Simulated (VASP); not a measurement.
A run of VASP 6.6.1 is set up as follows.

The input INCAR:

```
SYSTEM = Nb2N
ALGO = Fast
EDIFF = 1E-6
ENCUT = 520
GGA = PE
ISIF = 2
ISMEAR = 0
LASPH = .TRUE.
LCHARG = .FALSE.
LREAL = .FALSE.
LWAVE = .FALSE.
NBANDS = 22
NELM = 100
PREC = Accurate
SIGMA = 0.1
```

KPOINTS

```
k-points
0
G
  6 6 4
  0 0 0
```

File POSCAR:

```
Nb2N
1.0
    3.1574200603      0.0000000000      0.0000000000
   -1.5787100301      2.7344059826      0.0000000000
    0.0000000000      0.0000000000      4.8566930000
Nb N
2 1
Direct
    0.6666666700      0.3333333300      0.2524200000
    0.3333333300      0.6666666700      0.7475800000
    0.0000000000      0.0000000000      0.5000000000
```

Potentials or basis: VASP PAW PBE potentials, release 64 (Nb_sv, N).

Command:

```console
$ cat potpaw_PBE.64/Nb_sv/POTCAR potpaw_PBE.64/N/POTCAR > POTCAR
$ mpirun -np 1 vasp_std > vasp.out
```

What does it give for the largest force?

0.337 eV/Å.

Estimate the band gap on the k mesh.

none (metal or under the smearing width).

Predict the pressure.

-3.7 GPa.

Forces in eV/Å, atoms in the order of the input:
```
Nb   0.000  0.000  0.337
Nb   0.000  0.000 -0.337
N    0.000  0.000  0.000
```

Caveat: the k mesh is coarse (spacing up to 0.38 Å⁻¹), so the values aren't converged.

Cost: the PBE single point behind this (3 atoms in its input) took 20 s on one MPI rank of Intel Xeon 6975P-C (Granite Rapids). The host was shared with other jobs, which can slow a run.
